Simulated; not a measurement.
**GeAs: response to strain**

GeAs is deformed so: x and y strained by +4 %, z held. What stress and forces result, by LAPW, PAW and all-electron datasets made for the crystal?

Program: an electronic-structure code. Level of theory: DFT PBE, scalar-relativistic. These are calculated values, not measurements.

2 further runs of the same task are left out: 2 that didn't finish. Runs told in other sessions of the task aren't counted.

## 1. The structure to begin with

It takes space group I4mm (No. 107, tetragonal). Conventional cell: a = 3.715 Å, b = 3.715 Å, c = 5.832 Å, α = 90.00°, β = 90.00°, γ = 90.00°. Ge (site symmetry 4mm) is surrounded by 5 As at 2.41 to 2.67 Å. As (site symmetry 4mm) is surrounded by 5 Ge at 2.41 to 2.67 Å.

Coordinates:

```cif
data_structure
_symmetry_space_group_name_H-M 'P 1'
_symmetry_Int_Tables_number 1
_cell_length_a 3.9248
_cell_length_b 3.9248
_cell_length_c 3.9248
_cell_angle_alpha 123.505
_cell_angle_beta 123.505
_cell_angle_gamma 84.029
_cell_volume 40.24
loop_
_atom_site_label
_atom_site_type_symbol
_atom_site_fract_x
_atom_site_fract_y
_atom_site_fract_z
_atom_site_occupancy
Ge1 Ge 0.00000 0.00000 0.00000 1
As1 As 0.41400 0.41400 0.00000 1
```

Atoms are numbered in the order of the input: Ge1, As2.

## 2. After the deformation

Space group I4mm before, I4mm after.

## 3. LAPW, all electrons

input.yaml

```yaml
crystal:
  lattice:
    - [-1.9318, 1.9318, 2.916]
    - [1.9318, -1.9318, 2.916]
    - [1.9318, 1.9318, -2.916]
  atoms:
    - { symbol: Ge, position: [0.0, 0.0, 0.0] }
    - { symbol: As, position: [0.414, 0.414, 0.0] }
kpoints:
  mp_grid: { grid: [14, 14, 14] }
scf:
  occupations: { method: fermi_dirac, width: 0.05 }
hamiltonian:
  xc: pbe
  pseudopotentials: { kind: all_electron, lapw: { basis_error: 0.0005 } }
output:
  forces: true
  stress: true
  eigenvalues: true
```

The run is started by

```bash
> dft run input.yaml --threads 1 --pin off --max-ram 2048MiB --backend cpu --events-out ev --progress --plain --runs-dir out
```

The log of the run (excerpt; [...] marks lines left out):

```text
LAPW: plane waves up to 9.595 Å⁻¹, error target 5.0e-4 eV per atom; small_component_spin mean_spin; Ge in spheres of 1.212 Å, 22 of its electrons in bands, Dirac shells []; As in spheres of 1.202 Å, 23 of its electrons in bands, Dirac shells []
[...]
Pseudopotentials: kind: all_electron
Pseudopotential: Ge, LAPW, valence charge 22, Koelling and Harmon's equation, gaussian nucleus
Pseudopotential: As, LAPW, valence charge 23, Koelling and Harmon's equation, gaussian nucleus
Functional definition: PBE
[...]
Crystal: 2 atoms, lattice volume = 43.528 Å³
Basis set: ecut = 350.758175972984 eV, 641 PW (Γ), FFT grids on a1+a3, a2+a3, a3, exchange–correlation at level 2
Bands: 27, of which v1, the nominal top of the filled ones, is band 23 counted from 1 (22 counted from 0)
Symmetry: 8 space group operations
Space group: I4mm (ITA 107), of the structure as read, at distance tolerance 3.5e-5 Å
k-points: 244 of 2744 (time reversal used)
[...]
SCF iter   1: F=—  HF=-118640.055126 eV  |F-HF|=—  |Δ(HF+E_count)|=         —  Δρ=1.99e-2  dr2=1.70e-1  ethr=3.75e-4  ⟨swp⟩=2.8  Hψ=40905  notcnv=0
[...]
the basis was enlarged: its passes take 186.2 KiB over the memory plan, 1 of 1 planned eigensolver slots
[...]
SCF iter   9: F=-118640.030777 eV  HF=-118640.030777 eV  |F-HF|=3.89e-9  |Δ(HF+E_count)|=   1.21e-8  Δρ=1.45e-5  dr2=9.15e-8  ethr=2.08e-9  ⟨swp⟩=3.0  Hψ=19384  notcnv=0
[...]
SCF converged after 9 iterations
Free energy (F): -118640.030777 eV
[...]
E sigma→0 (E₀):  -118640.027723 eV
Entropy (-TS):   -0.006109 eV (-3.054 meV/atom)
Fermi energy:    10.357356 eV
[...]
--- Forces (eV/Å), atoms counted from 1 ---
  atom   1  Ge    -0.00000000    -0.00000000    -0.81126060
  atom   2  As     0.00000000     0.00000000     0.81125749
[...]
--- Stress (GPa, compression-positive) ---
       -6.020726       0.000000      -0.000000
        0.000000      -6.020726       0.000000
       -0.000000       0.000000       7.510167
  P = ⅓ Tr σ = -1.5104 GPa (-15.104 kbar)
--- Band table (eV; the first three rows and the last of 244) ---
[...]
```

Run time: 2.4 min. Hardware: 1 thread of AMD EPYC 7R43 (Zen 3), shared host; peak memory 0.87 GiB.

Result: pressure -1.51 GPa; no gap; largest force 0.811 eV/Å.

## 4. PAW on the default files

input.yaml, as its differences from that of step 3:

```diff
@@ -14,3 +14,3 @@
   xc: pbe
-  pseudopotentials: { kind: all_electron, lapw: { basis_error: 0.0005 } }
+  pseudopotentials: { kind: paw }
 output:
@@ -19 +19,2 @@
   eigenvalues: true
+  efg: { contact_densities: true }
```

The run is started by

```bash
> dft run input.yaml --threads 1 --pin off --max-ram 2048MiB --backend cpu --events-out ev --progress --plain --runs-dir out
```

The log of the run (excerpt; [...] marks lines left out):

```text
[...]
Pseudopotentials: kind: paw
Pseudopotential: Ge, paw, valence charge 14, recommended cutoff 420 eV (normal)
Pseudopotential: As, paw, valence charge 15, recommended cutoff 420 eV (normal)
[... 1 set-up line as earlier in the session ...]
[...]
Crystal: 2 atoms, lattice volume = 43.528 Å³
Basis set: ecut = 420 eV, 869 PW (Γ), exchange–correlation on 54×54×54 points (8 copies of the dense FFT grid, shifted against one another)
Bands: 19, of which v1, the nominal top of the filled ones, is band 15 counted from 1 (14 counted from 0)
[... 2 set-up lines as earlier in the session ...]
k-points: 244 of 2744 (time reversal used)
[...]
SCF iter   1: F=—  HF=-9150.916461 eV  |F-HF|=—  |Δ(HF+E_count)|=         —  Δρ=1.38e-3  dr2=8.46e-4  ethr=1.77e-3  ⟨swp⟩=5.8  Hψ=22051  notcnv=0
[...]
  atom   1  Ge    -0.00000000    -0.00000000    -0.81261489
  atom   2  As     0.00000000    -0.00000000     0.81260865
[...]
--- Stress (GPa, compression-positive) ---
       -6.038484       0.000000      -0.000000
        0.000000      -6.038484       0.000000
       -0.000000      -0.000000       7.508936
  P = ⅓ Tr σ = -1.5227 GPa (-15.227 kbar)
--- PAW observables at the nuclei: V_zz in 10²¹ V/m², potentials from the cell's mean, atoms counted from 1 ---
  atom   1  Ge V_zz =    -9.223791   η = 0.0000   by run symmetry: allowed
            electrostatic potential = -4322.026827 V   contact ρ = 210275.697979 e/Å³
  atom   2  As V_zz =    -8.762114   η = 0.0000   by run symmetry: allowed
            electrostatic potential = -4515.162779 V   contact ρ = 235512.380595 e/Å³
--- Band table (eV; the first three rows and the last of 244) ---
  k-point 0: bands = ["-26.1630", "-26.1614", "-26.1374", "-26.1365", "-26.1365", "-15.2018", "-15.2003", "-15.1808", "-15.1720", "-15.1720", "-3.9864", "6.2903", "8.3447", "8.7110", "8.7110", "13.3558", "13.3558", "14.0367", "15.7563"]
[...]
```

Wall time 18 s (1 thread of AMD EPYC 7R43 (Zen 3), shared host); peak memory 0.58 GiB.

Result: pressure -1.52 GPa; no gap; largest force 0.813 eV/Å; Vzz Ge1 -9.22 (η = 0.00), As2 -8.76 (η = 0.00) (10²¹ V/m²).

## 5. All-electron PAW on datasets made for the crystal

input.yaml, as its differences from that of step 4:

```diff
@@ -14,3 +14,3 @@
   xc: pbe
-  pseudopotentials: { kind: paw }
+  pseudopotentials: { kind: all_electron, datasets: crystal }
 output:
```

The run is started by

```bash
> dft run input.yaml --threads 1 --pin off --max-ram 2048MiB --backend cpu --events-out ev --progress --plain --runs-dir out
```

The log of the run (excerpt; [...] marks lines left out):

```text
[...]
[... 1 set-up line as earlier in the session ...]
Pseudopotential: Ge, paw, valence charge 14, recommended cutoff 180 eV (normal), Koelling and Harmon's equation, gaussian nucleus
Pseudopotential: As, paw, valence charge 15, recommended cutoff 180 eV (normal), Koelling and Harmon's equation, gaussian nucleus
[... 1 set-up line as earlier in the session ...]
[...]
Crystal: 2 atoms, lattice volume = 43.528 Å³
Basis set: ecut = 180 eV, 263 PW (Γ), exchange–correlation on 40×40×40 points (8 copies of the dense FFT grid, shifted against one another)
Bands: 9, of which v1, the nominal top of the filled ones, is band 5 counted from 1 (4 counted from 0)
[... 2 set-up lines as earlier in the session ...]
k-points: 244 of 2744 (time reversal used)
[...]
--- Forces (eV/Å), atoms counted from 1 ---
  atom   1  Ge    -0.00000000     0.00000000    -0.81150318
  atom   2  As     0.00000000     0.00000000     0.81150136
[...]
--- Stress (GPa, compression-positive) ---
       -6.022063       0.000000      -0.000000
        0.000000      -6.022063      -0.000000
       -0.000000       0.000000       7.510549
  P = ⅓ Tr σ = -1.5112 GPa (-15.112 kbar)
  It holds what live shells' own plane waves past their cutoff add
--- PAW observables at the nuclei: V_zz in 10²¹ V/m², potentials from the cell's mean, atoms counted from 1 ---
  atom   1  Ge V_zz =    -9.240859   η = 0.0000   by run symmetry: allowed
            electrostatic potential = -4321.979493 V   contact ρ = 210345.739233 e/Å³
  atom   2  As V_zz =    -8.773525   η = 0.0000   by run symmetry: allowed
            electrostatic potential = -4515.110346 V   contact ρ = 235583.702841 e/Å³
--- Band table (eV; the first three rows and the last of 244) ---
  k-point 0: bands = ["-2.9330", "7.3437", "9.3960", "9.7638", "9.7638", "14.4089", "14.4089"]
[...]
```

Run time: 21 s. Hardware: 1 thread of AMD EPYC 7R43 (Zen 3), shared host; peak memory 0.6 GiB.

In short: pressure -1.51 GPa; no gap; largest force 0.812 eV/Å; Vzz Ge1 -9.24 (η = 0.00), As2 -8.77 (η = 0.00) (10²¹ V/m²).

## 6. Stress and forces compared

Stress (GPa, compression positive):

```
          method     xx     yy    zz    yz    xz    xy
            LAPW  -6.02  -6.02  7.51  0.00  0.00  0.00
             PAW  -6.04  -6.04  7.51  0.00  0.00  0.00
crystal datasets  -6.02  -6.02  7.51  0.00  0.00  0.00
```

Forces (eV/Å):

```
atom  LAPW x  LAPW y  LAPW z  PAW x  PAW y   PAW z  crystal datasets x  crystal datasets y  crystal datasets z
 Ge1   0.000   0.000  -0.811  0.000  0.000  -0.813               0.000               0.000              -0.812
 As2   0.000   0.000   0.811  0.000  0.000   0.813               0.000               0.000               0.812
```

```
          method  pressure (GPa)  largest force (eV/Å)  Vzz Ge1 (10²¹ V/m²)  Vzz As2 (10²¹ V/m²)  SCF cycles, by the record's count     time
            LAPW           -1.51                 0.811                    –                    –                                  9  2.4 min
             PAW           -1.52                 0.813                -9.22                -8.76                                  6     18 s
crystal datasets           -1.51                 0.812                -9.24                -8.77                                  8     21 s
```

## 7. Summary of results

| quantity | value |
| --- | --- |
| pressure | LAPW -1.51, PAW -1.52, crystal datasets -1.51 GPa |
| largest shear or deviatoric stress (LAPW) | 9.02 GPa |

What this shows: The largest part of the stress beyond the pressure is 9.02 GPa in size, in the zz component; the atoms are carried along and not relaxed. No run of the undeformed cell stands beside it, so pressure and stress hold what the given cell had before the change, as far as its symmetry allows. PAW: stress within 0.02 GPa of LAPW, forces within 2 meV/Å. Crystal datasets: stress within 0.01 GPa of LAPW, forces within 1 meV/Å.
